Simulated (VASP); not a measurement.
# GaAs: single point with PBE

Crystal: GaAs.

```
As Ga
1.0
    -2.47805    2.63170    1.48483
     2.47805   -2.63170    1.48483
     2.47805    2.63170   -1.48483
As Ga
1 1
Direct
  0.95242 0.95242 0.00000
  0.60206 0.10206 0.50000
```

Measurements of this composition are mostly on another form, of space group No. 216.

```json
{"Program": "VASP 6.6.1", "Task": "single point", "Functional": "PBE", "Potentials or basis": "VASP PAW PBE potentials, release 64 (As_GW, Ga_d_GW)", "Cutoff": "450 eV", "k mesh": "7 × 7 × 7", "Occupations": "gaussian, width 0.02 eV", "Spin": "no spin polarisation", "Further INCAR settings": "ALGO = Normal; EDIFF = 1e-06; NBANDS = 16"}
```

The band gap on the k mesh is none (metal or under the smearing width).

Levels at points of the mesh, in eV from the Fermi level:
| k point | band 6 | band 7 | band 8 | band 9 | band 10 | band 11 | band 12 | band 13 |
| --- | --- | --- | --- | --- | --- | --- | --- | --- |
| (0.00, 0.00, 0.00) | -13.43 | -3.03 | -2.30 | -1.94 | 3.98 | 4.24 | 7.63 | 8.61 |

Wall time 36 s on 1 thread of Intel(R) Xeon(R) Platinum 8375C CPU @ 2.90GHz (Ice Lake), on a shared host, peak memory 0.18 GiB.
